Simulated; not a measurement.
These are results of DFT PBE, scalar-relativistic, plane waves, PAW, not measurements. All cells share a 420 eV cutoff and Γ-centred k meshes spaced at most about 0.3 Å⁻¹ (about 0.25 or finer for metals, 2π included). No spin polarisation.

Temperature and zero-point effects are left out.

Compare these two cells of Ta2N, each relaxed at this level.

A.

```
Ta N
1.0
     4.92956    0.00000    0.00000
     0.00000    5.43668    0.00000
     0.00000    0.00000    3.01056
Ta N
4 2
Direct
  0.23858 0.33644 0.00000
  0.76142 0.66356 0.00000
  0.73858 0.16356 0.50000
  0.26142 0.83644 0.50000
  0.00000 0.00000 0.00000
  0.50000 0.50000 0.50000
```

B.

```
Ta N
1.0
     3.10114    0.00000    0.00000
    -1.55057    2.68567    0.00000
     0.00000    0.00000    4.88189
Ta N
2 1
Direct
  0.66667 0.33333 0.74491
  0.33333 0.66667 0.25510
  0.00000 0.00000 0.00000
```

Problem. Which would you expect to be lower, and how large is the difference?

Solution. A is lower, by 80 meV/atom. A has the anti-CaCl2 type, space group Pnnm (No. 58), 13.4 Å³/atom and no gap on its mesh; B has the anti-cadmium iodide type, space group P-3m1 (No. 164), 13.6 Å³/atom and no gap. Counting N atoms around Ta (those within 1.25 times the shortest such distance or 1.15 times the sum of covalent radii), A and B both have Ta 3. Origin: A, invented; B, reached from a Materials Project cell, among other starts. The lowest form computed isn't among them: it has space group P-31m (No. 162), 13.5 Å³/atom, is reached from a Materials Project cell and lies 32 meV/atom below the best shown.

Spin–orbit coupling, which can matter for Ta, is left out. A magnetic state wasn't ruled out in cells without spin, among them P-3m1. Cells relaxed within their symmetry can be saddle points. Some structure types and database cells were kept out of the candidates from the start, so a known form may be missing.
